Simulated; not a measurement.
# ZnS (F-43m): notebook

Runs on ZnS. Level: LDA. Tasks: single point, equation of state.

All numbers are computed with an electronic-structure code; they aren't measurements. Logs are shortened: lines on timing, memory, paths and dates and some standing lists are left out, and cuts for length are marked.

## Step 1: The crystal as given

It takes space group F-43m (No. 216, cubic). Conventional cell: a = 5.404 Å, b = 5.404 Å, c = 5.404 Å, α = 90.00°, β = 90.00°, γ = 90.00°. Zn (site symmetry -43m) is surrounded by 4 S at 2.34 Å. S (site symmetry -43m) has 4 Zn at 2.34 Å as nearest neighbours.

## Step 2: Single point, LDA, 18.54 Å³/atom (volume scaled by 0.94)

File input.yaml:

```yaml
crystal:
  lattice:
    - [0.0, 2.6468416657, 2.6468416657]
    - [2.6468416657, 0.0, 2.6468416657]
    - [2.6468416657, 2.6468416657, 0.0]
  atoms:
    - { symbol: Zn, position: [0.75, 0.75, 0.75] }
    - { symbol: S, position: [0.0, 0.0, 0.0] }
kpoints:
  mp_grid: { grid: [9, 9, 9] }
scf:
  occupations: { method: fermi_dirac, width: 0.05 }
hamiltonian:
  xc: lda
  pseudopotentials: { kind: all_electron, lapw: { basis_error: 0.001 } }
output:
  forces: true
  stress: true
  eigenvalues: true
```

Potentials or basis: all-electron LAPW, scalar-relativistic.

Launch:

```bash
> dft run input.yaml --threads 1 --pin off --max-ram 3072MiB --backend cpu --events-out ev --progress --plain --runs-dir out
```

Output:

```text
Warning: RAYON_NUM_THREADS=1 ignored (pool sized by the plan → 1); use --threads N
LAPW: plane waves up to 8.818 Å⁻¹, error target 1.0e-3 eV per atom; small_component_spin mean_spin; S in spheres of 1.019 Å, 14 of its electrons in bands, Dirac shells []; Zn in spheres of 1.273 Å, 20 of its electrons in bands, Dirac shells [] (how accurate: hamiltonian.pseudopotentials.lapw.basis_error, Limitations)
Engine: dft, x86_64-unknown-linux-gnu
Pseudopotentials: kind: all_electron
Pseudopotential: Zn, LAPW, valence charge 20, lapw/all_electron/scalar/gaussian/Zn, Koelling and Harmon's equation, gaussian nucleus
Pseudopotential: S, LAPW, valence charge 14, lapw/all_electron/scalar/gaussian/S, Koelling and Harmon's equation, gaussian nucleus
Functional definition: SPW92
  exchange = slater_x
  correlation = pw_c
Crystal: 2 atoms, lattice volume = 37.086 Å³
Basis set: ecut = 296.2637222003725 eV, 411 PW (Γ), exchange–correlation at level 2
Bands: 21, of which v1, the nominal top of the filled ones, is band 17 counted from 1 (16 counted from 0)
Symmetry: 24 space group operations
Space group: F-43m (ITA 216), of the structure as read, at distance tolerance 3.3e-5 Å
k-points: 35 of 729 (time reversal used)
Non-local potential: Zn, projectors of the file, none
Non-local potential: S, projectors of the file, none
Initial density: superposition of atomic densities (chi_scale 0.1, normalization cell, long waves kept (reshape's long-wave potential 0.00 eV rms))
Initial wavefunctions: plane waves of lowest kinetic energy (no species holds an atomic orbital)
Functional: x = slater, c = lda
iter 1 solved again at ethr=2.69e-3 eV; its pass at ethr=1.00e-1 eV (dr2=9.16e-1 eV) is discarded
SCF iter   1: F=—  HF=-59632.680601 eV  |F-HF|=—  |Δ(HF+E_count)|=         —  Δρ=4.04e-2  dr2=9.18e-1  ethr=2.69e-3  ⟨swp⟩=2.0  Hψ=5011  notcnv=0
preconditioner: auto → none  [insulator: Δε(μ)=2.404 eV  Ē_g=11.852 eV  σ=0.050 eV  W_gap=1.00  n_scr=14 (ndim 8)  ℏωp=25.9 eV  f_vac=0.087  D(μ)=0.00/eV (n_scr^D=0)  ε∞_Penn≈5.8]
iter 2 solved again at ethr=1.62e-4 eV; its pass at ethr=2.69e-3 eV (dr2=5.52e-2 eV) is discarded
SCF iter   2: F=—  HF=-59632.368693 eV  |F-HF|=—  |Δ(HF+E_count)|=   3.12e-1  Δρ=1.39e-2  dr2=5.51e-2  ethr=1.62e-4  ⟨swp⟩=2.0  Hψ=3850  notcnv=0
SCF iter   3: F=—  HF=-59632.247562 eV  |F-HF|=—  |Δ(HF+E_count)|=   1.21e-1  Δρ=7.96e-3  dr2=1.49e-2  ethr=1.62e-4  ⟨swp⟩=3.0  Hψ=2263  notcnv=0
SCF iter   4: F=—  HF=-59632.236821 eV  |F-HF|=—  |Δ(HF+E_count)|=         —  Δρ=3.59e-3  dr2=3.05e-3  ethr=4.38e-5  ⟨swp⟩=2.0  Hψ=2004  notcnv=0
the basis was enlarged: its passes take 716.4 KiB over the memory plan, 1 of 1 planned eigensolver slots
SCF iter   5: F=—  HF=-59632.235787 eV  |F-HF|=—  |Δ(HF+E_count)|=   1.03e-3  Δρ=4.96e-4  dr2=4.95e-5  ethr=8.98e-6  ⟨swp⟩=2.0  Hψ=2003  notcnv=0
SCF iter   6: F=—  HF=-59632.235778 eV  |F-HF|=—  |Δ(HF+E_count)|=   8.67e-6  Δρ=4.47e-5  dr2=3.64e-7  ethr=1.46e-7  ⟨swp⟩=2.0  Hψ=2003  notcnv=0
SCF iter   7: F=-59632.235778 eV  HF=-59632.235778 eV  |F-HF|=6.59e-9  |Δ(HF+E_count)|=   7.77e-8  Δρ=3.74e-6  dr2=3.11e-9  ethr=1.07e-9  ⟨swp⟩=2.4  Hψ=2020  notcnv=0
SCF 1 converged in 7 iterations: F = -59632.235778 eV  dr2 = 3.11e-9
SCF converged after 7 iterations
Free energy (F): -59632.235778 eV
Harris-Foulkes:  -59632.235778 eV  (|F-HF|=6.59e-9)
Internal energy: -59632.235778 eV  (E = F + TS)
E sigma→0 (E₀):  -59632.235778 eV
Fermi energy:    9.073082 eV
--- Per-component energies (eV) ---
  E_band       = -1860.703248
  E_kinetic    = 60548.770131
  E_xc         = -2541.780619
  E_electrostatic = -117639.225290  (all electrons and nuclei)
  E_smearing   = -0.000000  (= −TS)
  E_closure    = 0.000000  (closes the sum)
  E_atoms      = -59624.036302  (free atoms, spherical and without spin; not in F)
  Σ components = -59632.235778   (vs F -59632.235778, Δ=0.00e0)
  Basis errors (estimates in eV, not in F): energy 4.5e-4 per atom: plane waves 4.2e-4 (2.5e-4 summed), levels above the bands 4.7e-68, relativity 3.4e-9, radial functions 3.0e-5, core shells 1.4e-10; eigenvalues (radial functions only) 9.5e-7; not estimated: angular momenta, meshes, grids; target (lapw.basis_error) 1.0e-3; muffin-tin radii S 1.019 Å, Zn 1.273 Å
--- Forces (eV/Å), atoms counted from 1 ---
  atom   1  Zn    -0.00000000     0.00000000     0.00000000
  atom   2  S      0.00000000    -0.00000000     0.00000000
  max |Σ_I F_I| component: 3.70e-17 eV/Å
--- Stress (GPa, compression-positive) ---
        0.163576       0.000000      -0.000000
        0.000000       0.163576       0.000000
       -0.000000       0.000000       0.163576
  P = ⅓ Tr σ = 0.1636 GPa (1.636 kbar)
--- Band table (eV; the first three rows and the last of 35) ---
  k-point 0: bands = ["-195.8326", "-141.5251", "-141.5251", "-141.5251", "-116.3256", "-70.9591", "-70.9591", "-70.9591", "-5.6091", "1.2192", "1.2192", "1.2192", "1.7772", "1.7772", "7.9683", "7.9683", "7.9683", "10.1033", "14.1394", "14.1394", "14.1394"]
  k-point 1: bands = ["-195.8326", "-141.5251", "-141.5251", "-141.5251", "-116.3256", "-70.9591", "-70.9591", "-70.9591", "-5.5038", "1.2151", "1.2381", "1.2381", "1.7753", "1.7753", "6.9611", "7.8333", "7.8333", "10.8319", "14.0687", "14.3638", "14.3638"]
  k-point 2: bands = ["-195.8326", "-141.5251", "-141.5251", "-141.5251", "-116.3256", "-70.9592", "-70.9591", "-70.9591", "-5.2178", "1.2331", "1.2824", "1.2824", "1.7763", "1.7763", "5.3212", "7.5237", "7.5237", "11.3891", "14.5738", "14.7519", "14.7519"]
  k-point 34: bands = ["-195.8326", "-141.5251", "-141.5251", "-141.5251", "-116.3256", "-70.9593", "-70.9592", "-70.9592", "-4.1980", "1.3437", "1.5083", "1.6854", "1.7593", "2.1847", "3.0366", "4.7235", "5.3051", "13.3601", "13.9648", "15.2902", "16.8744"]
```

Wall time 21 s (1 thread of Intel Xeon at 2.50GHz (Skylake/Cascade Lake), shared host); peak memory 0.29 GiB.

Results:

- Free energy: -59632.2358 eV
- Pressure: 0.2 GPa
- Band gap on the k mesh: 2.13 eV, direct

## Step 3: Single point, LDA, 18.94 Å³/atom (volume scaled by 0.96)

Edit input.yaml of step 2 so:

```diff
@@ -2,5 +2,5 @@
   lattice:
-    - [0.0, 2.6468416657, 2.6468416657]
-    - [2.6468416657, 0.0, 2.6468416657]
-    - [2.6468416657, 2.6468416657, 0.0]
+    - [0.0, 2.6654820099, 2.6654820099]
+    - [2.6654820099, 0.0, 2.6654820099]
+    - [2.6654820099, 2.6654820099, 0.0]
   atoms:
```

Potentials or basis: all-electron LAPW, scalar-relativistic.

Launch:

```bash
> dft run input.yaml --threads 1 --pin off --max-ram 3072MiB --backend cpu --events-out ev --progress --plain --runs-dir out
```

Run time: 26 s. Hardware: 1 thread of Intel Xeon at 2.50GHz (Skylake/Cascade Lake), shared host; peak memory 0.29 GiB.

Results (log left out):

* Free energy: -59632.2322 eV
* Pressure: -1.6 GPa
* Band gap on the k mesh: 2.04 eV, direct

## Step 4: Single point, LDA, 19.33 Å³/atom (volume scaled by 0.98)

Edit input.yaml of step 3 so:

```diff
@@ -2,5 +2,5 @@
   lattice:
-    - [0.0, 2.6654820099, 2.6654820099]
-    - [2.6654820099, 0.0, 2.6654820099]
-    - [2.6654820099, 2.6654820099, 0.0]
+    - [0.0, 2.6838652254, 2.6838652254]
+    - [2.6838652254, 0.0, 2.6838652254]
+    - [2.6838652254, 2.6838652254, 0.0]
   atoms:
```

Launch:

```bash
> dft run input.yaml --threads 1 --pin off --max-ram 3072MiB --backend cpu --events-out ev --progress --plain --runs-dir out
```

Wall time 27 s (1 thread of Intel Xeon at 2.50GHz (Skylake/Cascade Lake), shared host); peak memory 0.29 GiB.

The run converged. Its results:

```
Free energy            : -59632.2204 eV
Pressure               : -3.1 GPa
Band gap on the k mesh : 1.95 eV, direct
```

## Step 5: Single point, LDA, 19.73 Å³/atom

Edit input.yaml of step 4 so:

```diff
@@ -2,5 +2,5 @@
   lattice:
-    - [0.0, 2.6838652254, 2.6838652254]
-    - [2.6838652254, 0.0, 2.6838652254]
-    - [2.6838652254, 2.6838652254, 0.0]
+    - [0.0, 2.702, 2.702]
+    - [2.702, 0.0, 2.702]
+    - [2.702, 2.702, 0.0]
   atoms:
```

Launch:

```bash
> dft run input.yaml --threads 1 --pin off --max-ram 3072MiB --backend cpu --events-out ev --progress --plain --runs-dir out
```

It took 27 s on 1 thread of Intel Xeon at 2.50GHz (Skylake/Cascade Lake), shared host; peak memory 0.29 GiB.

The run converged. Its results:

| Property | Result |
| --- | --- |
| Free energy | -59632.2014 eV |
| Pressure | -4.5 GPa |
| Band gap on the k mesh | 1.86 eV, direct |

## Step 6: Single point, LDA, 20.12 Å³/atom (volume scaled by 1.02)

Edit input.yaml of step 5 so:

```diff
@@ -2,5 +2,5 @@
   lattice:
-    - [0.0, 2.702, 2.702]
-    - [2.702, 0.0, 2.702]
-    - [2.702, 2.702, 0.0]
+    - [0.0, 2.7198945612, 2.7198945612]
+    - [2.7198945612, 0.0, 2.7198945612]
+    - [2.7198945612, 2.7198945612, 0.0]
   atoms:
```

Potentials or basis: all-electron LAPW, scalar-relativistic.

Launch:

```bash
> dft run input.yaml --threads 1 --pin off --max-ram 3072MiB --backend cpu --events-out ev --progress --plain --runs-dir out
```

Run time: 25 s. Hardware: 1 thread of Intel Xeon at 2.50GHz (Skylake/Cascade Lake), shared host; peak memory 0.29 GiB.

Results (log left out):

```yaml
Free_energy: -59632.1759 eV
Pressure: -5.8 GPa
Band_gap_on_the_k_mesh: 1.77 eV, direct
```

## Step 7: Single point, LDA, 20.52 Å³/atom (volume scaled by 1.04)

Edit input.yaml of step 6 so:

```diff
@@ -2,5 +2,5 @@
   lattice:
-    - [0.0, 2.7198945612, 2.7198945612]
-    - [2.7198945612, 0.0, 2.7198945612]
-    - [2.7198945612, 2.7198945612, 0.0]
+    - [0.0, 2.7375567091, 2.7375567091]
+    - [2.7375567091, 0.0, 2.7375567091]
+    - [2.7375567091, 2.7375567091, 0.0]
   atoms:
```

Launch:

```bash
> dft run input.yaml --threads 1 --pin off --max-ram 3072MiB --backend cpu --events-out ev --progress --plain --runs-dir out
```

Wall time 23 s (1 thread of Intel Xeon at 2.50GHz (Skylake/Cascade Lake), shared host); peak memory 0.29 GiB.

Results (log left out):

```yaml
Free_energy: -59632.1447 eV
Pressure: -6.9 GPa
Band_gap_on_the_k_mesh: 1.69 eV, direct
```

## Step 8: Single point, LDA, 20.91 Å³/atom (volume scaled by 1.06)

Edit input.yaml of step 7 so:

```diff
@@ -2,5 +2,5 @@
   lattice:
-    - [0.0, 2.7375567091, 2.7375567091]
-    - [2.7375567091, 0.0, 2.7375567091]
-    - [2.7375567091, 2.7375567091, 0.0]
+    - [0.0, 2.7549938462, 2.7549938462]
+    - [2.7549938462, 0.0, 2.7549938462]
+    - [2.7549938462, 2.7549938462, 0.0]
   atoms:
```

Launch:

```bash
> dft run input.yaml --threads 1 --pin off --max-ram 3072MiB --backend cpu --events-out ev --progress --plain --runs-dir out
```

It took 25 s on 1 thread of Intel Xeon at 2.50GHz (Skylake/Cascade Lake), shared host; peak memory 0.29 GiB.

It converged, with:

- Free energy: -59632.1083 eV
- Pressure: -7.9 GPa
- Band gap on the k mesh: 1.61 eV, direct

## Step 9: Equation of state, LDA

Potentials or basis: all-electron LAPW, scalar-relativistic.

This step only gathers the single runs of the series.

What came out:

- Equilibrium volume: 18.58 Å³/atom (rough: see the caveat)
- Bulk modulus: 87 GPa (rough)

Energy against volume, from the lowest point:
| volume (Å³/atom) | energy (meV/atom) |
| --- | --- |
| 18.543 | 0.00 |
| 18.938 | 1.81 |
| 19.332 | 7.69 |
| 19.727 | 17.20 |
| 20.121 | 29.94 |
| 20.516 | 45.55 |
| 20.910 | 63.73 |

Caveat: the minimum lies near or beyond the end of the volumes run.
